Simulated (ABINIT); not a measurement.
The system is TiSi.

```xyz
2
Lattice="3.7989 0.0000 0.0000 0.0000 1.8067 2.1395 0.0000 -1.8067 2.1395" Properties=species:S:1:pos:R:3 pbc="T T T"
Ti    0.0000    0.0000    0.1919
Si    1.8995    0.0000    2.3819
```

The cell comes from a database or a generator and needn't be the stable form of this composition.

Base run:

| Item | Value |
| --- | --- |
| Program | ABINIT 10.8.3 (patched build) |
| Functional | BLYP |
| Potentials or basis | JTH PAW PBE v2.0 |
| Cutoff | 490 eV |
| k mesh | 7 × 10 × 10 |
| Occupations | fermi-dirac, width 0.05 eV |
| Spin | no spin polarisation |

Its results: band gap on the k mesh none (metal or under the smearing width); pressure 6.3 GPa; largest force 0.027 eV/Å.

After a change of settings the same cell gave: band gap on the k mesh none (metal or under the smearing width); pressure -4.2 GPa; largest force 0.043 eV/Å. Which change was it?
A. functional from BLYP to AM05
B. functional from BLYP to PBEsol
C. functional from BLYP to LDA

B.

PBEsol binds more tightly than BLYP, so the same cell stands under less pressure.

Caveats: the PAW data sets were made with another functional, which shifts forces and pressure a little.

Runs at the PBE level aren't shown here.

Wall time of the runs with 2 atoms in the input: PBEsol band structure, 4.8 min; LDA band structure, 5 min; AM05 band structure, 5.7 min; BLYP band structure, 5.8 min. They ran on one thread of Arm Neoverse V1. Launch command: `abinit run.abi > log 2>&1`. This isn't a like-for-like benchmark. The hosts were shared with other jobs.
